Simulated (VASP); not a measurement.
Here is a VASP 6.6.1 calculation.

File INCAR:

```
SYSTEM = CsI
ALGO = Normal
DIPOL = 0.5 0.5 0.500
EDIFF = 1E-6
EDIFFG = -0.01
ENCUT = 520
GGA = RP
IBRION = 2
IDIPOL = 3
ISIF = 2
ISMEAR = 0
LASPH = .TRUE.
LCHARG = .FALSE.
LDIPOL = .TRUE.
LREAL = .FALSE.
LWAVE = .FALSE.
NELM = 80
NSW = 40
PREC = Accurate
SIGMA = 0.05
```

File KPOINTS:

```
k-points
0
G
  5 5 1
  0 0 0
```

POSCAR

```
CsI
1.0
    5.5226188687      0.0000000000      0.0000000000
    0.0000000000      5.5226188687      0.0000000000
    0.0000000000      0.0000000000     22.8101625040
Cs I
3 3
Selective dynamics
Direct
    0.5000000000      0.5000000000      0.3288008141  F F F
    0.0000000000      0.0000000000      0.5000000000  T T T
    0.5000000000      0.5000000000      0.6711991859  T T T
    0.0000000000      0.0000000000      0.3288008141  F F F
    0.5000000000      0.5000000000      0.5000000000  T T T
    0.0000000000      0.0000000000      0.6711991859  T T T
```

Potentials or basis: VASP PAW PBE potentials, release 64 (Cs_sv, I).

Launch:

```console
$ cat potpaw_PBE.64/Cs_sv/POTCAR potpaw_PBE.64/I/POTCAR > POTCAR
$ mpirun -np 1 vasp_std > vasp.out
```

Question: What does it give for the energy gained by relaxing?

Answer: 5.2 meV/atom.

Question: Predict the band gap on the k mesh.

Answer: 3.89 eV, direct.

Final structure:
```cif
data_structure
_symmetry_space_group_name_H-M 'P 1'
_symmetry_Int_Tables_number 1
_cell_length_a 5.5226
_cell_length_b 5.5226
_cell_length_c 22.8102
_cell_angle_alpha 90.000
_cell_angle_beta 90.000
_cell_angle_gamma 90.000
_cell_volume 695.69
loop_
_atom_site_label
_atom_site_type_symbol
_atom_site_fract_x
_atom_site_fract_y
_atom_site_fract_z
_atom_site_occupancy
Cs1 Cs 0.50000 0.50000 0.32880 1
Cs2 Cs 0.00000 0.00000 0.50953 1
Cs3 Cs 0.50000 0.50000 0.68763 1
I1 I 0.00000 0.00000 0.32880 1
I2 I 0.50000 0.50000 0.50852 1
I3 I 0.00000 0.00000 0.69108 1
```

Caveat: spin-orbit coupling is left out, which moves the levels of the heavy elements; without dispersion, layers of such crystals drift apart on relaxing, which shifts levels and gaps.

Time and hardware: the RPBE relaxation behind this (6 atoms in its input) took 16 min on one MPI rank of Intel Xeon 6975P-C (Granite Rapids). The host was shared, so the time is rough.
